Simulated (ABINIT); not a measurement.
Input of an ABINIT 10.8.3 (patched build) run:

The input run.abi:

```
# Pseudopotentials
pp_dirpath "./"
pseudos "Pb.upf, O.upf"

# Structure
acell 7.5400072373 7.5400072373 9.4675278844
rprim
     1.0000000000     0.0000000000     0.0000000000
     0.0000000000     1.0000000000     0.0000000000
     0.0000000000     0.0000000000     1.0000000000
ntypat 2
znucl 82 8
natom 4
typat 1 1 2 2
xred
     0.5000000000     0.0000000000     0.7600000000
     0.0000000000     0.5000000000     0.2400000000
     0.5000000000     0.5000000000     0.0000000000
     0.0000000000     0.0000000000     0.0000000000

# Plane-wave basis
ecut 35.0

# k points
kptopt 1
ngkpt 5 5 4
nshiftk 1
shiftk 0.0 0.0 0.0

# Exchange and correlation
ixc 7

# Bands and occupations
nband 24
occopt 3
tsmear 0.05 eV

# SCF cycle
nstep 100
tolvrs 1.0e-10

# Output
iomode 3
prtwf 0
prtden 0
prteig 0
prtebands 0
enunit 2
prtvol 2
```

Potentials or basis: PseudoDojo NC SR LDA v0.4.1 standard.

Run with:

```sh
$ abinit run.abi > log 2>&1
```

Task: Predict the band gap on the k mesh.

Result: 1.59 eV, indirect (least direct gap 2.31 eV).

Task: Predict the largest force.

Result: 0.551 eV/Å.

Forces in eV/Å, atoms in the order of the input:
```
Pb   0.000  0.000  0.551
Pb   0.000  0.000 -0.551
O    0.000  0.000  0.000
O    0.000  0.000  0.000
```

Caveat: spin-orbit coupling is left out, which as a rule narrows the gap of such compounds by several tenths of an eV; an odd mesh through Γ misses points on the zone boundary, where band edges often lie. Expect the measured gap to be larger: semilocal functionals such as LDA lack the derivative discontinuity.

Cost: the LDA single point behind this (4 atoms in its input) took 88 s of wall time on one thread of Arm Neoverse V2. The host was shared with other jobs.
